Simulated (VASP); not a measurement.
# Si in VASP: one cell, several levels of theory

What does VASP give for Si built on the diamond prototype, the cell held fixed? Runs: PBE, r2SCAN. The results are then set beside those of the unnamed code for the same cell.

Code: VASP 6.6.1. PAW datasets, plane waves. The values are computed, spin-unpolarised, and not measurements.

**What was measured.**

Silicon, diamond-cubic phase (Si-I, Fd-3m): measured properties

Q: What are the lattice dimensions?
A: X-ray diffraction at room temperature on 99.999% pure silicon compressed in helium gives a zero-pressure volume of 20.021 ± 0.001 Å³ per atom from a Vinet fit [2]. A Birch–Murnaghan fit to the same data gives about 0.01 Å³ less [2], so the choice of equation outweighs the quoted error. EXAFS on a reference crystal gives a Si–Si distance of 2.355 ± 0.003 Å [8]. A static calculation omits zero-point expansion, which enlarges the volume by roughly 0.5%; thermal expansion up to room temperature adds much less.

Q: How stiff is the crystal?
A: Phonon imaging of an undoped [100] platelet at ambient conditions gives C₁₁ = 165.7, C₁₂ = 63.9 and C₄₄ = 79.5 GPa, from a fit that leaves out the undetected fast transverse mode [6]. At 7.75 GPa the constants are 196.9, 104 and 80 GPa [6]. The ambient set implies a bulk modulus near 98 GPa, the usual value. The Vinet fit gives 101.5 ± 0.3 GPa with a pressure derivative of 3.43 ± 0.05 [2]; this derivative is unusually low (about 4.2 is usual), and since the two parameters are correlated, they are best used together. For the third-order combination C₁₁₁ + 2C₁₁₂, phonon imaging gives −1860 GPa, beside −1854 and −1729 GPa quoted from earlier experiments [6].

Q: What is the band gap?
A: The indirect optical gap is 1.1230 ± 0.0023 eV at 293 K, measured by transmittance on a non-irradiated, high-resistivity phosphorus-doped crystal [1]. It is the intercept of a straight line fitted to the square root of the absorption coefficient between 1.2 and 1.3 eV [1], so it still contains phonon and exciton energies. Electron–phonon coupling places the gap below that of a static lattice: zero-point motion lowers it by roughly 0.06 eV, and warming to room temperature by roughly another 0.05 eV.

Q: What other spectroscopic values are there?
A: Second-derivative ellipsometry at room temperature places the E₁ and E₂ critical points at 3.4 and 4.3 eV; the silicon wafer lay under a suboxide layer, and the source assigns both features to the wafer [4]. The refractive index, derived from reflectance, is 3.476 ± 0.014 at 1543 nm and 3.441 ± 0.025 at 2140 nm [3]. At 2504 and 3011 nm it is 3.31 and 3.30, each ± 0.16 [3]; this apparent drop lies within the error and should not be read as dispersion. The Raman line of a silicon substrate beneath ReS₂ lies at 520.7 cm⁻¹ at room temperature [5]. In photoemission from clean p-type Si(100), the Si 2p level lies 98.90 ± 0.05 eV below the valence-band edge, which was found by linear extrapolation [7].

Q: Up to what pressure does this phase persist?
A: On compression in helium at room temperature, diffraction peaks of the β-tin and Imma phases appear at 13.1 GPa, alongside those of the diamond phase [2]. This is an onset on loading, and the equilibrium transition pressure may be lower.

Sources

[1] "Influence of radiation damage on the absorption of near-infrared light in silicon" (2019, arXiv:1905.03874)
[2] "Quasi-hydrostatic equation of state of silicon up to 1 megabar at ambient temperature" (2019, doi:10.1038/s41598-019-51931-1)
[3] "Tunable Optical Coherence Tomography in the Infrared Range Using Visible Photons" (2017, arXiv:1710.02343)
[4] "Investigation of physical and electrical properties of a suboxide layer at Si/Si-hexafluoride interface" (2024, doi:10.1038/s41598-024-63377-1)
[5] "Raman vibrational spectra of bulk to monolayer ReS2 with lower symmetry" (2015, arXiv:1502.02835)
[6] "Equation of State, Stability, Anisotropy and Nonlinear Elasticity of Diamond-Cubic (ZB) Silicon by Phonon Imaging at High Pressure" (2010, arXiv:1007.2730)
[7] "Effects of Annealing Ambient on the Characteristics of LaAlO3 Films Grown by Atomic Layer Deposition" (2017, doi:10.1186/s11671-017-1889-z)
[8] "High resolution scanning tunnelling microscopy and extended x-ray-absorption fine structure study of the (533) silicide structure on Cu(001)" (2013, arXiv:1308.2076)

The values used for the comparison:

“Enhanced near-infrared absorber: two-step fabricated structured black silicon and its device application”, 2018, pmc:6179974 reports, for a bulk crystal of Si at 300 K: band gap 1.12 eV (indirect).

The runs below are set against these values where they give the same quantity.

## (1) Starting point

The cell comes from an earlier relaxation with r2SCAN in another program.

Space group Fd-3m (No. 227), cubic; a = 5.444 Å in the conventional setting, 20.17 Å³ an atom. Near Si stand 4 Si at 2.36 Å.

As a file:

Space group Fd-3m:1 (No. 227). a = 5.444 Å, b = 5.444 Å, c = 5.444 Å, α = 90.00°, β = 90.00°, γ = 90.00°
```tsv
atom	site	symmetry	x	y	z
Si	8b	-43m	0.0000	0.0000	0.5000
```

## (2) PBE at this geometry

The input, INCAR:

```
ENCUT = 520.000000
SIGMA = 0.020000
EDIFF = 1.00e-07
GGA = PE
PREC = Accurate
IBRION = -1
ISIF = 2
ISMEAR = -1
NBANDS = 11
NELM = 120
NSW = 0
LASPH = .TRUE.
LCHARG = .FALSE.
LWAVE = .FALSE.
LREAL = .FALSE.
```

The input, KPOINTS:

```
KPOINTS created by Atomic Simulation Environment
0
Gamma
8 8 8
0 0 0
```

The input, KPOINTS_OPT:

```
special points
7
Reciprocal
0.0000000000 0.0000000000 0.0000000000 1
0.5000000000 0.0000000000 0.5000000000 1
0.6250000000 0.2500000000 0.6250000000 1
0.3750000000 0.3750000000 0.7500000000 1
0.5000000000 0.5000000000 0.5000000000 1
0.5000000000 0.2500000000 0.7500000000 1
0.0000000000 0.4192710000 0.4192710000 1
```

The input, POSCAR:

```
Si
 1.0000000000000000
     0.0000000000000000    2.7221188956232685    2.7221188956232685
     2.7221188956232685    0.0000000000000000    2.7221188956232685
     2.7221188956232685    2.7221188956232685    0.0000000000000000
 Si
   2
Cartesian
  0.0000000000000000 -0.0000000000000000  0.0000000000000000
  1.3610594478116342  1.3610594478116342  1.3610594478116342
```

Potentials: the recommended PBE PAW datasets, 8 valence electrons in the neutral cell.

Launch:

```
$ mpirun -np 1 vasp_std
```

Standard output, without the iteration lines:

```text
POSCAR found type information on POSCAR Si
 POSCAR found :  1 types and       2 ions
 LDA part: xc-table for (Slater+PW92), standard interpolation
 POSCAR, INCAR and KPOINTS ok, starting setup
 FFT: planning ... GRIDC
 FFT: planning ... GRID_SOFT
 FFT: planning ... GRID
 WAVECAR not read
 entering main loop
 Start KPOINTS_OPT (optional k-point list driver)
k-point batch [1-7\7]
```

OSZICAR:

```text
N       E                     dE             d eps       ncg     rms          rms(c)
DAV:   1     0.612248849204E+01    0.61225E+01   -0.32798E+03   638   0.568E+02
DAV:   2    -0.104918960581E+02   -0.16614E+02   -0.16048E+02   886   0.834E+01
DAV:   3    -0.110166466766E+02   -0.52475E+00   -0.52293E+00   826   0.122E+01
DAV:   4    -0.110204620924E+02   -0.38154E-02   -0.38151E-02   770   0.126E+00
DAV:   5    -0.110204955422E+02   -0.33450E-04   -0.33449E-04   788   0.111E-01    0.484E+00
DAV:   6    -0.108984689235E+02    0.12203E+00   -0.69390E-02   719   0.108E+00    0.295E+00
DAV:   7    -0.108424703899E+02    0.55999E-01   -0.13423E-01   707   0.162E+00    0.178E-01
DAV:   8    -0.108437434428E+02   -0.12731E-02   -0.58926E-03   731   0.414E-01    0.802E-02
DAV:   9    -0.108439528863E+02   -0.20944E-03   -0.20185E-04   789   0.867E-02    0.590E-02
DAV:  10    -0.108439774892E+02   -0.24603E-04   -0.20957E-05   750   0.265E-02    0.535E-03
DAV:  11    -0.108439781290E+02   -0.63976E-06   -0.20988E-06   772   0.750E-03    0.318E-03
DAV:  12    -0.108439782585E+02   -0.12948E-06   -0.43811E-07   701   0.415E-03    0.202E-03
DAV:  13    -0.108439783059E+02   -0.47465E-07   -0.42477E-09   460   0.448E-04
   1 F= -.10843978E+02 E0= -.10843978E+02  d E =-.167758E-08
       N       E                     dE             ncg
DAV:   1     0.734561799914E+03   -0.14987E+04      154
DAV:   2     0.614358866444E+03   -0.12020E+03      205
DAV:   3     0.609423759230E+03   -0.49351E+01      208
DAV:   4     0.609401377428E+03   -0.22382E-01      198
DAV:   5     0.609401216753E+03   -0.16068E-03      202
DAV:   6     0.609401215354E+03   -0.13983E-05      211
DAV:   7     0.609401215347E+03   -0.75852E-08      207
```

The lines after F= are the extra pass for the points of KPOINTS_OPT, at fixed density; their E is not a total energy.

OUTCAR, selected sections:

```text
k-points           NKPTS =     29   k-points in BZ     NKDIM =     29   number of bands    NBANDS=     11

   NELECT =       8.0000    total number of electrons

   dimension x,y,z NGX =    30 NGY =   30 NGZ =   30
   dimension x,y,z NGXF=    60 NGYF=   60 NGZF=   60

  energy-cutoff  :      520.00
  volume of cell :       40.34
      direct lattice vectors                 reciprocal lattice vectors
     0.000000000  2.722118896  2.722118896    -0.183680441  0.183680441  0.183680441
     2.722118896  0.000000000  2.722118896     0.183680441 -0.183680441  0.183680441
     2.722118896  2.722118896  0.000000000     0.183680441  0.183680441 -0.183680441

 k-points in reciprocal lattice and weights: KPOINTS created by Atomic Simulation Env
   0.00000000  0.00000000  0.00000000       0.002
   0.12500000  0.00000000  0.00000000       0.016
   0.25000000  0.00000000  0.00000000       0.016
   0.37500000  0.00000000  0.00000000       0.016
   0.50000000  0.00000000  0.00000000       0.008
   0.12500000  0.12500000  0.00000000       0.012
   0.25000000  0.12500000  0.00000000       0.047
   0.37500000  0.12500000  0.00000000       0.047
[... 21 more k-points ...]

 E-fermi :   6.0589

 k-point     1 :       0.0000    0.0000    0.0000
  band No.  band energies     occupation
      1      -6.1544      2.00000
      2       5.7520      2.00000
      3       5.7520      2.00000
      4       5.7520      2.00000
      5       8.3141      0.00000
      6       8.3141      0.00000
      7       8.3141      0.00000
      8       9.0400      0.00000
      9      13.4675      0.00000
     10      13.4675      0.00000
     11      13.6826      0.00000

 k-point     2 :       0.1250    0.0000    0.0000
  band No.  band energies     occupation
      1      -5.9515      2.00000
      2       4.1576      2.00000
      3       5.4657      2.00000
      4       5.4657      2.00000
      5       8.2354      0.00000
      6       8.7351      0.00000
      7       8.7351      0.00000
      8      10.4024      0.00000
      9      12.9892      0.00000
     10      12.9892      0.00000
     11      14.4653      0.00000

 k-point     3 :       0.2500    0.0000    0.0000
  band No.  band energies     occupation
      1      -5.3599      2.00000
      2       1.8416      2.00000
      3       4.9983      2.00000
      4       4.9983      2.00000
      5       7.7581      0.00000
      6       9.2528      0.00000
      7       9.2528      0.00000
      8      12.6141      0.00000
      9      12.9440      0.00000
     10      12.9440      0.00000
     11      14.7245      0.00000

 k-point     4 :       0.3750    0.0000    0.0000
  band No.  band energies     occupation
      1      -4.4731      2.00000
      2      -0.1653      2.00000
      3       4.6731      2.00000
      4       4.6731      2.00000
      5       7.3941      0.00000
      6       9.2040      0.00000
      7       9.2040      0.00000
      8      13.6203      0.00000
      9      14.3183      0.00000
     10      14.3183      0.00000
     11      15.3799      0.00000

 k-point     5 :       0.5000    0.0000    0.0000
  band No.  band energies     occupation
      1      -3.8419      2.00000
      2      -1.1789      2.00000
      3       4.5617      2.00000
      4       4.5617      2.00000
      5       7.2660      0.00000
      6       9.0954      0.00000
      7       9.0954      0.00000
      8      13.4718      0.00000
      9      16.2813      0.00000
     10      16.2813      0.00000
     11      17.0465      0.00000

 k-point     6 :       0.1250    0.1250    0.0000
  band No.  band energies     occupation
      1      -5.8832      2.00000
      2       4.4132      2.00000
      3       4.9532      2.00000
      4       4.9532      2.00000
      5       7.7661      0.00000
      6       9.4449      0.00000
      7       9.4449      0.00000
      8      10.0908      0.00000
      9      12.2501      0.00000
     10      13.7686      0.00000
     11      14.7638      0.00000

 k-point     7 :       0.2500    0.1250    0.0000
  band No.  band energies     occupation
      1      -5.4176      2.00000
      2       2.5365      2.00000
      3       4.4452      2.00000
      4       4.5168      2.00000
      5       7.8998      0.00000
      6       9.4328      0.00000
      7      10.2059      0.00000
      8      10.4986      0.00000
      9      13.2069      0.00000
     10      13.9333      0.00000
     11      15.7486      0.00000

 k-point     8 :       0.3750    0.1250    0.0000
  band No.  band energies     occupation
      1      -4.6085      2.00000
      2       0.4901      2.00000
      3       3.9285      2.00000
      4       4.1784      2.00000
      5       7.9937      0.00000
      6       9.3773      0.00000
      7      10.2083      0.00000
      8      11.2094      0.00000
      9      15.0539      0.00000
     10      15.0815      0.00000
     11      15.6493      0.00000

 k-point     9 :       0.5000    0.1250    0.0000
  band No.  band energies     occupation
      1      -3.7551      2.00000
      2      -0.9614      2.00000
      3       3.4861      2.00000
      4       4.2020      2.00000
      5       7.9365      0.00000
      6       9.2577      0.00000
      7       9.8500      0.00000
      8      13.0993      0.00000
      9      14.7300      0.00000
     10      16.2106      0.00000
     11      17.2563      0.00000

 k-point    10 :      -0.3750    0.1250    0.0000
  band No.  band energies     occupation
      1      -3.9970      2.00000
      2      -0.5941      2.00000
      3       3.3067      2.00000
      4       4.4958      2.00000
      5       8.0971      0.00000
      6       9.3698      0.00000
      7       9.6191      0.00000
      8      13.6384      0.00000
      9      13.8343      0.00000
     10      14.9371      0.00000
     11      16.9014      0.00000

 k-point    11 :      -0.2500    0.1250    0.0000
  band No.  band energies     occupation
      1      -4.9125      2.00000
      2       1.1446      2.00000
      3       3.4587      2.00000
      4       4.9834      2.00000
      5       8.4505      0.00000
      6       9.4244      0.00000
      7       9.6011      0.00000
      8      12.0212      0.00000
      9      12.2255      0.00000
     10      15.5647      0.00000
     11      15.7854      0.00000

 k-point    12 :      -0.1250    0.1250    0.0000
  band No.  band energies     occupation
      1      -5.6175      2.00000
      2       3.0734      2.00000
      3       4.1388      2.00000
      4       5.4608      2.00000
      5       8.7708      0.00000
      6       8.8718      0.00000
      7       9.1015      0.00000
      8      11.2615      0.00000
      9      12.0985      0.00000
     10      13.7601      0.00000
     11      15.4774      0.00000

 k-point    13 :       0.2500    0.2500    0.0000
  band No.  band energies     occupation
      1      -5.0793      2.00000
      2       2.2366      2.00000
      3       3.8783      2.00000
      4       3.8783      2.00000
      5       6.8906      0.00000
      6       8.8869      0.00000
      7      11.4853      0.00000
      8      11.4853      0.00000
      9      13.7487      0.00000
     10      14.6701      0.00000
     11      17.1421      0.00000

 k-point    14 :       0.3750    0.2500    0.0000
  band No.  band energies     occupation
      1      -4.3741      2.00000
      2       0.8228      2.00000
      3       3.1032      2.00000
      4       3.5621      2.00000
      5       7.1107      0.00000
      6       8.6501      0.00000
      7      11.7187      0.00000
      8      11.9989      0.00000
      9      15.7108      0.00000
     10      15.8623      0.00000
     11      17.3763      0.00000

 k-point    15 :       0.5000    0.2500    0.0000
  band No.  band energies     occupation
      1      -3.4557      2.00000
      2      -0.6070      2.00000
      3       2.2454      2.00000
      4       3.5649      2.00000
      5       7.2804      0.00000
      6      10.1943      0.00000
      7      11.4632      0.00000
      8      11.6560      0.00000
      9      15.9209      0.00000
     10      16.2619      0.00000
     11      17.8715      0.00000

 k-point    16 :      -0.3750    0.2500    0.0000
  band No.  band energies     occupation
      1      -3.2539      2.00000
      2      -0.8623      2.00000
      3       1.7909      2.00000
      4       3.8807      2.00000
      5       7.6013      0.00000
      6      11.1946      0.00000
      7      11.2191      0.00000
      8      12.6851      0.00000
      9      13.7209      0.00000
     10      13.7275      0.00000
     11      18.2949      0.00000

[... the tables of k-points 17 to 29 left out ...]

  Total        0.3104152      0.3104152      0.3104152      0.0000000     -0.0000000      0.0000000
  in kB       12.3282754     12.3282754     12.3282754      0.0000000     -0.0000000      0.0000000
  external PRESSURE =      12.3282754 kB  Pullay stress =       0.0000000 kB

 POSITION                                       TOTAL-FORCE (eV/Angst)
 -----------------------------------------------------------------------------------
      0.00000      0.00000      0.00000         0.000000      0.000000      0.000000
      1.36106      1.36106      1.36106        -0.000000     -0.000000     -0.000000
 -----------------------------------------------------------------------------------
    total drift:                               -0.000000     -0.000000     -0.000000

  FREE ENERGIE OF THE ION-ELECTRON SYSTEM (eV)
  ---------------------------------------------------
  free  energy   TOTEN  =       -10.8439783059 eV

  energy  without entropy=      -10.8439783043  energy(sigma->0) =      -10.84397831
```

Hardware: 1 MPI rank of Intel Xeon Platinum 8488C, shared host.

The levels at the points of KPOINTS_OPT are read from vasprun.xml.

Near the gap, in eV above the top of the last filled band v; c is the band after it:

```
point    v−1      v     c   c+1
    Γ   0.00   0.00  2.56  2.56
    X  -2.83  -2.83  0.73  0.73
    U  -4.26  -2.41  1.22  4.12
    K  -4.26  -2.41  1.22  4.12
    L  -1.19  -1.19  1.51  3.34
    W  -3.82  -3.82  4.27  4.27
```

PBE gives an indirect gap of 0.59 eV, from Γ to (0.00, 0.42, 0.42); the least direct gap is 2.56 eV. Pressure: 1.23 GPa; the forces vanish within 0.01 eV/Å.

(Continued in part 2 of 2.)
